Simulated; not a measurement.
A surface is cut from this relaxed crystal of TiO:

```xyz
6
Lattice="5.0176 0.0000 0.0000 -2.5088 4.3454 0.0000 0.0000 0.0000 2.8742" Properties=species:S:1:pos:R:3 pbc="T T T"
Ti    2.5088    1.4485    1.4371
Ti    0.0000    2.8969    1.4371
Ti    0.0000    0.0000    0.0000
O     1.5218    2.6358    0.0000
O     1.9740    0.0000    0.0000
O    -0.9870    1.7096    0.0000
```

Miller indices refer to the conventional cell of P-62m (No. 189), a = 5.018 Å, b = 5.018 Å, c = 2.874 Å, α = 90.00°, β = 90.00°, γ = 120.00°.

Consider the (100) slab of 11 planes, 8.7 Å thick with 15 Å of vacuum as cut; outer planes TiO (top) and TiO (bottom), all atoms relaxed.

These are results of DFT PBE, scalar-relativistic, plane waves, PAW, not measurements. Cutoff 420 eV; k points 12×7×1 on the computed 14-atom cell (Γ-centred); Gaussian smearing, width 0.10 eV; no spin polarisation. A dipole correction removes the field between periodic images along c.

Task: Give the surface energy (mean of both faces).

Result: 2.20 J/m².

Task: Predict the work function.

Result: 3.20 eV.

Task: The top two planes lie 1.448 Å apart in the bulk. How does relaxation change this?

Result: The spacing becomes 1.323 Å (-8.7 %), and the top plane rumples by 0.034 Å.

Spin polarisation was left out, and a magnetic state may lie lower.

The reference crystal is a form of TiO, which isn't its usual structure.

Wall-clock times, where recorded: PBE single point (2 runs, 6 to 14 atoms), 36 to 99 s each on one thread of Arm Neoverse V1; PBE cell relaxation (6 atoms), 3.1 min on 2 threads of Intel Xeon at 2.5 GHz (Skylake/Cascade Lake); PBE relaxation (14 atoms), 8.2 min on one thread of Arm Neoverse V1. The times give a sense of scale, and aren't a controlled comparison. The hosts were shared, and the program was a development build.
